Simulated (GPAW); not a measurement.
# CdTe (F-43m) in GPAW: a series of runs, part 2 of 2

GPAW 26.7.0. Earlier steps stand in the parts before.

**5. Relaxation of cell and atoms, WC (cell strained at random at fixed volume)**

run.py

```python
from ase import Atoms
from ase.filters import FrechetCellFilter
from ase.io import write
from ase.optimize import BFGS
from ase.units import Bohr
from gpaw import GPAW, PW, setup_paths
from gpaw.elf import elf_from_dft_calculation

setup_paths.insert(0, '.')

atoms = Atoms(['Te', 'Cd'],
              cell=[[0.001052, 3.271422, 3.306157],
                    [3.130703, 0.051823, 3.255387],
                    [3.138589, 3.228538, 0.043936]],
              scaled_positions=[[0.75, 0.75, 0.75],
                                [0.0, 0.0, 0.0]],
              pbc=True)

calc = GPAW(mode=PW(600),
            xc='WC',
            kpts={'size': (4, 4, 4), 'gamma': True},
            occupations={'name': 'fermi-dirac', 'width': 0.05},
            nbands=18,
            convergence={'density': 1e-06, 'energy': 1e-06, 'eigenstates': 1e-10},
            maxiter=150,
            txt='gpaw.txt')
atoms.calc = calc
opt = BFGS(FrechetCellFilter(atoms), trajectory='relax.traj', logfile='-')
done = opt.run(fmax=0.02, steps=100)
calc.write('gs.gpw')
write('result.traj', atoms)
print('Converged:', done)
print('Cell:', atoms.cell.cellpar().round(4))
print('Volume:', round(atoms.get_volume(), 4))
print(atoms.get_scaled_positions().round(5))

# fields on the real-space grid
write('density.cube', atoms, data=calc.get_pseudo_density() * Bohr**3)
write('potential.cube', atoms, data=calc.get_electrostatic_potential())
write('elf.cube', atoms, data=elf_from_dft_calculation(calc).data)
```

Potentials or basis: PAW data sets generated in the run's folder for this functional, pw.

Run with:

```sh
gpaw-setup -f WC Cd Te
OMP_NUM_THREADS=1 python run.py
```

Results (log left out):

```yaml
Free_energy: -5.6046 eV
Relaxed_volume: 34.06 Å³/atom
Relaxed_cell: a = 4.586 Å, b = 4.582 Å, c = 4.581 Å, α = 60.18°, β = 59.97°, γ = 59.97°
Space_group_after_relaxing_to_0.05_Å: F-43m (No. 216)
Energy_gained_by_relaxing: 10.5 meV/atom
Ionic_steps: 11
Pressure_after_relaxing: 0.0 GPa
Largest_force_after_relaxing: 0.015 eV/Å
Band_gap_on_the_k_mesh: 0.61 eV, direct
```

Forces on the atoms (eV/Å):
```
Te   0.014 -0.002  0.002
Cd  -0.015  0.002 -0.002
```

The path:
```tsv
step	energy change (eV)	largest force (eV/Å)	pressure (GPa)	volume (Å³)
1	0.0000	0.1957	1.59	65.84
2	-0.0068	0.1386	1.23	66.31
3	-0.0178	0.0283	0.11	67.94
4	-0.0182	0.0418	-0.01	68.13
5	-0.0185	0.0487	-0.12	68.31
6	-0.0193	0.0462	-0.24	68.54
7	-0.0201	0.0247	-0.30	68.64
8	-0.0207	0.0084	-0.21	68.50
9	-0.0209	0.0221	-0.09	68.29
10	-0.0209	0.0211	-0.03	68.19
11	-0.0210	0.0148	0.01	68.13
```

Final structure:
```
Te Cd
1.0
    -0.00009    3.24311    3.24311
     3.23337   -0.00282    3.24604
     3.23310    3.24553   -0.00270
Te Cd
1 1
Direct
  0.75041 0.74949 0.74967
  0.99959 0.00052 0.00033
```

Levels at points of the mesh, in eV from the valence-band top:
| k point | band 6 | band 7 | band 8 | band 9 | band 10 | band 11 | band 12 | band 13 |
| --- | --- | --- | --- | --- | --- | --- | --- | --- |
| (0.00, 0.00, 0.00) | -7.99 | -0.02 | -0.01 | 0.00 | 0.61 | 4.51 | 4.51 | 4.52 |
| (0.00, 0.00, 0.50) | -7.64 | -4.50 | -0.80 | -0.79 | 1.70 | 5.10 | 5.14 | 6.89 |
| (0.00, 0.50, 0.00) | -7.64 | -4.50 | -0.80 | -0.79 | 1.70 | 5.10 | 5.14 | 6.89 |
| (0.00, 0.50, 0.50) | -7.50 | -4.35 | -1.92 | -1.91 | 2.45 | 2.57 | 8.69 | 9.02 |
| (0.50, 0.00, 0.00) | -7.64 | -4.49 | -0.82 | -0.78 | 1.68 | 5.10 | 5.12 | 6.89 |
| (0.50, 0.00, 0.50) | -7.51 | -4.37 | -1.90 | -1.90 | 2.47 | 2.59 | 8.66 | 9.01 |
| (0.50, 0.50, 0.00) | -7.51 | -4.37 | -1.90 | -1.89 | 2.47 | 2.59 | 8.66 | 9.01 |
| (0.50, 0.50, 0.50) | -7.64 | -4.49 | -0.82 | -0.78 | 1.68 | 5.10 | 5.12 | 6.89 |

Caveat: the k mesh is coarse (spacing up to 0.43 Å⁻¹), so the values aren't converged; the real-space grid changes only in steps as the cell moves; spin-orbit coupling is left out, which moves the levels of the heavy elements. Zero-point motion and thermal expansion aren't in these numbers.

**6. Relaxation of the atoms, revPBE (atoms moved at random, drawn with an rms of 0.05 Å)**

run.py

```python
from ase.io import read, write
from ase.optimize import BFGS
from ase.units import Bohr
from gpaw import GPAW, PW
from gpaw.elf import elf_from_dft_calculation

atoms = read('CdTe.xyz')

calc = GPAW(mode=PW(600),
            xc='revPBE',
            kpts={'size': (4, 4, 4), 'gamma': True},
            occupations={'name': 'fermi-dirac', 'width': 0.05},
            nbands=18,
            convergence={'density': 1e-06, 'energy': 1e-06, 'eigenstates': 1e-10},
            maxiter=150,
            txt='gpaw.txt')
atoms.calc = calc
opt = BFGS(atoms, trajectory='relax.traj', logfile='-')
done = opt.run(fmax=0.02, steps=40)
calc.write('gs.gpw')
write('result.traj', atoms)
print('Converged:', done)
print('Cell:', atoms.cell.cellpar().round(4))
print('Volume:', round(atoms.get_volume(), 4))
print(atoms.get_scaled_positions().round(5))

# fields on the real-space grid
write('density.cube', atoms, data=calc.get_pseudo_density() * Bohr**3)
write('potential.cube', atoms, data=calc.get_electrostatic_potential())
write('elf.cube', atoms, data=elf_from_dft_calculation(calc).data)
```

CdTe.xyz

```xyz
2
Lattice="0.0000000000 3.2050000000 3.2050000000 3.2050000000 0.0000000000 3.2050000000 3.2050000000 3.2050000000 0.0000000000" Properties=species:S:1:pos:R:3 pbc="T T T"
Te     4.7822638300      4.7884815300      4.7564571700
Cd    -0.0186883550     -0.0085413250      0.0215568300
```

Potentials or basis: the program's PAW data sets (release 1.2.1) made for this functional, pw.

Run with:

```sh
OMP_NUM_THREADS=1 python run.py
```

Results (log left out):

```yaml
Free_energy: -4.3404 eV
Energy_gained_by_relaxing: 7.0 meV/atom
Ionic_steps: 3
Largest_force_after_relaxing: 0.012 eV/Å
Band_gap_on_the_k_mesh: 0.97 eV, direct
```

Forces on the atoms (eV/Å):
```
Te   0.009  0.005 -0.004
Cd  -0.009 -0.005  0.004
```

Step by step:
```
step  energy change (eV)  largest force (eV/Å)
   1              0.0000                0.3806
   2             -0.0038                0.3248
   3             -0.0140                0.0116
```

Final structure:
```cif
data_structure
_symmetry_space_group_name_H-M 'P 1'
_symmetry_Int_Tables_number 1
_cell_length_a 4.5326
_cell_length_b 4.5326
_cell_length_c 4.5326
_cell_angle_alpha 60.000
_cell_angle_beta 60.000
_cell_angle_gamma 60.000
_cell_volume 65.84
loop_
_atom_site_label
_atom_site_type_symbol
_atom_site_fract_x
_atom_site_fract_y
_atom_site_fract_z
_atom_site_occupancy
Te1 Te 0.74910 0.74643 0.74644 1
Cd1 Cd 0.99885 0.99642 0.99701 1
```

Levels at points of the mesh, in eV from the valence-band top:
| k point | band 5 | band 6 | band 7 | band 8 | band 9 | band 10 | band 11 | band 12 | band 13 | band 14 |
| --- | --- | --- | --- | --- | --- | --- | --- | --- | --- | --- |
| (0.00, 0.00, 0.00) | -8.11 | -8.11 | 0.00 | 0.00 | 0.00 | 0.97 | 4.59 | 4.60 | 4.60 | 7.69 |
| (0.00, 0.00, 0.50) | -8.10 | -7.72 | -4.60 | -0.83 | -0.83 | 1.92 | 5.22 | 5.22 | 7.27 | 8.92 |
| (0.00, 0.50, 0.00) | -8.10 | -7.72 | -4.59 | -0.83 | -0.83 | 1.92 | 5.21 | 5.22 | 7.26 | 8.92 |
| (0.00, 0.50, 0.50) | -8.07 | -7.56 | -4.45 | -1.98 | -1.98 | 2.65 | 2.73 | 9.14 | 9.35 | 9.35 |
| (0.50, 0.00, 0.00) | -8.10 | -7.72 | -4.59 | -0.83 | -0.83 | 1.92 | 5.21 | 5.22 | 7.26 | 8.92 |
| (0.50, 0.00, 0.50) | -8.07 | -7.56 | -4.45 | -1.98 | -1.98 | 2.65 | 2.73 | 9.14 | 9.35 | 9.35 |
| (0.50, 0.50, 0.00) | -8.07 | -7.56 | -4.45 | -1.98 | -1.98 | 2.65 | 2.73 | 9.14 | 9.35 | 9.35 |
| (0.50, 0.50, 0.50) | -8.10 | -7.72 | -4.59 | -0.83 | -0.83 | 1.92 | 5.21 | 5.22 | 7.26 | 8.92 |

Caveat: the k mesh is coarse (spacing up to 0.42 Å⁻¹), so the values aren't converged; the real-space grid changes only in steps as the cell moves; spin-orbit coupling is left out, which moves the levels of the heavy elements.

**7. Summary**

```csv
task,level,potentials or basis,cell,k mesh,cutoff (eV),smearing,maxiter,optimizer,fmax,max steps,mesh quality,gap on the mesh (eV),pressure (GPa),largest force (eV/Å)
single point,PBE,"GPAW PAW data sets (gpaw-data 1.2.1), pw",as given,6 × 6 × 6,450,fermi-dirac 0.01 eV,150,-,-,-,not flagged,0.87,3.2,-
single point,LDA,"the program's PAW data sets (release 1.2.1) made for this functional, pw",volume scaled by 1.04,6 × 6 × 6,500,fermi-dirac 0.05 eV,80,-,-,-,not flagged,0.49,-2.3,-
relaxation of cell and atoms,WC,"PAW data sets generated in the run's folder for this functional, pw",relaxed from: cell strained at random at fixed volume,4 × 4 × 4,600,fermi-dirac 0.05 eV,150,BFGS,0.02 eV/Å,100,coarse,0.61,0.0,0.01
relaxation of the atoms,revPBE,"the program's PAW data sets (release 1.2.1) made for this functional, pw","atoms relaxed from: atoms moved at random, drawn with an rms of 0.05 Å",4 × 4 × 4,600,fermi-dirac 0.05 eV,150,BFGS,0.02 eV/Å,40,coarse,0.97,-,0.01
```

Alike in all rows: no spin polarisation.

Caveats: some runs use coarse meshes; spin-orbit coupling is left out, which moves the levels of the heavy elements; the cutoff is short for stress and forces, so pressures can be off by a GPa or more (some runs); the real-space grid changes only in steps as the cell moves (some runs).

Total energies depend on the potentials used, so only differences within one code and one set of settings carry meaning.

**8. How close it comes**

Step 2. Measured gap of CdTe: 1.607 eV (0 K; a printed reference work, data compilation). This calculation gives 0.87 eV (-0.74 eV). Spin-orbit coupling on Cd, Te is left out. The value is that of PBE, without temperature or zero-point motion. Semilocal functionals fall short of measured gaps as a rule.
